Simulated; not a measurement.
**Band topology of CuI with spin–orbit coupling — the program, plane waves and PAW**

Space group P6_3mc (No. 186), 4 atoms in the cell of the first input below: a = 4.310 Å, b = 4.310 Å, c = 7.090 Å, α = 90.00°, β = 90.00°, γ = 120.00°.

The structure is a measured one, not always of the ambient phase, taken without relaxation (pressure -0.4 GPa with this functional, without spin–orbit coupling). Functional: PBE.

Input:

```yaml
crystal:
  lattice:
    - [4.3100002596, 0.0, 0.0]
    - [-2.1550001298, 3.7325697151, 0.0]
    - [0.0, 0.0, 7.0900000641]
  atoms:
    - { symbol: Cu, position: [0.3333333333, 0.6666666667, 0.0] }
    - { symbol: Cu, position: [0.6666666667, 0.3333333333, 0.5] }
    - { symbol: I, position: [0.3333333333, 0.6666666667, 0.385] }
    - { symbol: I, position: [0.6666666667, 0.3333333333, 0.885] }
basis:
  ecutwfc: 420
  ecutrho_ratio: 4
kpoints:
  mp_grid: { grid: [6, 6, 4] }
hamiltonian:
  xc: pbe
scf:
  occupations: { method: gaussian, width: 0.05 }
output:
  forces: true
  stress: true
  eigenvalues: true
  populations: true
  topological_invariants: true
magnetization:
  noncollinear: true
  spin_orbit: true
```

```bash
dft run input.yaml --threads 8 --pin off --max-ram 15360MiB --backend cpu --events-out ev --progress --plain --runs-dir out
```

Time: 75 s on 8 threads of Intel(R) Xeon(R) Platinum 8375C CPU @ 2.90GHz (Ice Lake) (shared host), peak memory 1.9 GiB.

Without spin–orbit coupling the gap on a 10×10×6 mesh is 1.10 eV. With it, in a separate run (self-consistent on 8×8×4, bands on 12×12×6), a gap of 0.96 eV parts the filled from the empty bands (a gap on a mesh is an upper bound, as the edges may lie between its points, so gaps on unlike meshes don't measure the coupling's effect alone). The indices are those of the lowest 72 bands, and their direct separation from the next band is open. They come from Wilson loops on the time-reversal planes.

Problem. The cell is scaled in volume by 0.96 and 1.05 with the atoms carried along. Do the indices change?

Solution. No.

```csv
volume ratio,pressure with spin–orbit coupling (GPa),smallest direct separation sampled (eV),at k,separation,Z2
0.96,1.3,1.060,0.00 0.00 0.00,open,(0;000)
1.00,-0.3,0.959,0.00 0.00 0.00,open,(0;000)
1.05,-1.9,0.848,0.00 0.00 0.00,open,(0;000)
```

Caveats: Kohn–Sham gaps are too small; Z2 indices don't see topology that rests on crystal symmetry, and an even number of inversions cancels; atoms feel forces of up to 0.15 eV/Å at volume ratio 1.00; atoms feel forces of up to 0.20 eV/Å at volume ratio 0.96.

CuI remains a Z2-trivial insulator at all three volumes. The smallest sampled direct separation stays at the zone centre and shrinks steadily on expansion, from 1.060 to 0.848 eV, without closing, so nothing in this range exchanges the character of the filled and empty bands.

The trend probably reflects the conduction-band minimum, an antibonding state of largely cation s character. Longer Cu–I bonds weaken its antibonding interaction and lower it faster than the valence-band top, where iodine 5p mixes with Cu 3d. Spin–orbit coupling, strong in the iodine p shell, splits the valence states but does not bring about an inversion with the s-like band.

The gap is far below that of real CuI, likely in part because the functional places the Cu 3d states too high and so exaggerates the p–d repulsion that raises the valence edge. Correcting this should move the compound further from inversion, which supports the trivial assignment. Uniform scaling does not, however, test the response to uniaxial or shear strain.
